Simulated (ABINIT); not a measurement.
# TiRh in ABINIT: convergence with cutoff

Crystal: TiRh.

```
Rh Ti
1.0
     3.11520    0.00000    0.00000
     0.00000    3.11520    0.00000
     0.00000    0.00000    3.11520
Rh Ti
1 1
Direct
  0.00000 0.00000 0.00000
  0.50000 0.50000 0.50000
```

The cell comes from a database or a generator and needn't be the stable form of this composition.

```yaml
Program: ABINIT 10.8.3 (patched build)
Task: single point
Functional: PBE
Potentials_or_basis: SG15 NC PBE v1.2
Cutoff: 381 eV
k_mesh: 9 × 9 × 9
Occupations: cold (ABINIT), width 0.1 eV
Spin: no spin polarisation
```

These are the settings of the first run; the series varies cutoff, with any setting tied to it.

Hardware: 1 thread of Arm Neoverse V2 (shared host).

Problem. The values tried are 14 Ha, 17.5 Ha, 21 Ha, 24.5 Ha, 30 Ha, 35 Ha, 40 Ha, 47 Ha, 56 Ha, loosest first. From which on does the energy stay within 1 meV/atom of the tightest run that finished?

Solution. From 35 Ha on.

```
 cutoff  energy less the tightest run (meV/atom)  SCF cycles  CPU time (s)  peak memory (GiB)
  14 Ha                                  1035.90          13           8.6               0.06
17.5 Ha                                   144.65          13            13               0.06
  21 Ha                                    24.32          13            18               0.06
24.5 Ha                                    10.18          13            24               0.07
  30 Ha                                     4.87          14            30               0.07
  35 Ha                                     0.86          14            38               0.08
  40 Ha                                     0.24          14            50               0.08
  47 Ha                                     0.04          15            71                0.1
  56 Ha                                     0.00          15            83               0.11
```

The tightest run that finished is the yardstick and may itself not be fully converged.
